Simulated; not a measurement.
**RbScS2 (R-3m): G0W0 against its settings**

A 4-atom cell of RbScS2 from a published structure, relaxed with r2SCAN; one-shot G0W0 without spin-orbit coupling. Computed at 0 K without zero-point motion; spin polarisation is off.

```yaml
crystal:
  lattice:
    - [1.92548, 1.11167, 7.58413]
    - [-1.92548, 1.11167, 7.58413]
    - [0.00000, -2.22335, 7.58413]
  atoms:
    - { symbol: Rb, position: [0.00000, 0.00000, 0.00000] }
    - { symbol: Sc, position: [0.50000, 0.50000, 0.50000] }
    - { symbol: S, position: [0.22778, 0.22778, 0.22778] }
    - { symbol: S, position: [0.77222, 0.77222, 0.77222] }
```

Gaps are read over the mesh points alone. G0W0 values are finite-basis, finite-mesh values.
```
 start  potentials      frequency model   mesh  empty bands  screening cutoff (eV)  Kohn-Sham gap (eV)  G0W0 gap (eV)        rough cost
   PBE         PAW  contour deformation  4×4×4          158                     80                1.75           3.21  2.6 core-minutes
   PBE         PAW  contour deformation  4×4×4          366                    140                1.75           3.30    9 core-minutes
   PBE         PAW  contour deformation  4×4×4          673                    210                1.75           3.34   30 core-minutes
 HSE06         PAW  contour deformation  4×4×4          366                    140                2.80           3.69   17 core-minutes
   LDA         PAW  contour deformation  4×4×4          366                    140                1.56           3.20   10 core-minutes
r2SCAN         PAW  contour deformation  4×4×4          366                    140                2.12           3.48   11 core-minutes
   PBE         PAW     Godby-Needs pole  4×4×4          366                    140                1.75           3.32   12 core-minutes
```

The quasiparticle gap on this mesh is 3.34 eV (Γ to F), against 1.75 eV from PBE: +1.59 eV. Renormalisation factors Z lie between 0.68 and 0.75.

Raising bands and cutoff together moves the gap by +0.09 eV (80 to 140 eV), then +0.04 eV (140 to 210 eV); the last step is still large, so the basis limit isn't reached. Starting from HSE06 (2.80 eV against PBE's 1.75 eV) gives 3.69 eV, +0.39 eV from G0W0@PBE at the same screening cutoff. Starting from LDA (1.56 eV against PBE's 1.75 eV) gives 3.20 eV, -0.10 eV from G0W0@PBE at the same screening cutoff. Starting from r2SCAN (2.12 eV against PBE's 1.75 eV) gives 3.48 eV, +0.18 eV from G0W0@PBE at the same screening cutoff. The Godby-Needs plasmon pole differs from contour deformation by +0.02 eV. r2SCAN runs take a wave cutoff of 500 eV.

Hardware for the timed runs behind this: 2 threads of Arm Neoverse V2. The hosts were shared with other jobs. The program was a development build.
